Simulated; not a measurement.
A series in volume per atom on Li3Sb

All results are calculated. Plane-wave density functional theory, PAW datasets, Gaussian smearing 0.05 eV: Kohn-Sham gaps of one periodic cell over its k-point mesh and, where one was run, its band path; band edges are those on the mesh.

Cell of the first row (space group Fm-3m, No. 225):
```
Li3Sb
1.0
      0.0000     3.2003     3.2003
      3.2003     0.0000     3.2003
      3.2003     3.2003     0.0000
Li Sb
3 1
Direct
  0.50000 0.50000 0.50000
  0.25000 0.25000 0.25000
  0.75000 0.75000 0.75000
  0.00000 0.00000 0.00000
```

Settings of every row: paw set soft_2; functional PBEsol; spin treatment none; moment partition spheres; spin axis none; wave cutoff 420 eV; k mesh 8x8x8; SCF start atoms; lower state search light; symmetry use detected.

Atom first moment, atom hubbard u: 0 on all atoms.

Limits: no spin-orbit coupling, which shifts bands and narrows gaps of heavy elements; semilocal functionals tend to give too small a gap.

```csv
row,volume per atom (Å³),band gap (eV),direct gap (eV)
1,16.389,0.745,2.703
2,16.731,?,?
3,17.072,0.725,2.435
4,17.414,0.715,2.31
5,17.654,0.708,2.226
6,17.755,0.705,2.191
7,17.812,0.704,2.172
```

Question: what band gap and direct gap should row 2 give?

Worked fit of band gap. Take t = volume per atom − 17, in Å³. The shown rows have t = -0.611, 0.072, 0.414, 0.654, 0.755, 0.812. Their means are 0.34933 and 0.717 eV; the sums about the means are S_tt = 1.475 and S_ty = -0.04286, whose ratio is the slope. Least squares give band gap = 0.7272 − 0.0291 × t eV. All shown rows lie on it to the printed digit. The withheld row has t = -0.269, so the fit gives 0.7272 − 0.0291 × (-0.269) = 0.735 eV.

The calculation gave 0.735 eV. The fit meets it to the printed digit.

Worked fit of direct gap. Take t = volume per atom − 17, in Å³. The shown rows have t = -0.611, 0.072, 0.414, 0.654, 0.755, 0.812. Least squares give direct gap = 2.4622 − 0.3783 × t + 0.0258 × t² eV; a straight line predicts inner rows, each left out in turn, worse (root mean square 0.0063 against 0.00025 eV). All shown rows lie on it to the printed digit. The withheld row has t = -0.269, so the fit gives 2.4622 − 0.3783 × (-0.269) + 0.0258 × (-0.269)² = 2.566 eV.

The calculation gave 2.565 eV. The fit lies 0.001 eV (0.19 % of the column's range) above it, one unit of the last digit.

Run times: 7 timed runs behind this (PBEsol single point; inputs of 4 atoms) took 1.1 to 1.2 s of wall time each (median 1.2 s), on 4 threads (processor not recorded). The program was a development build.
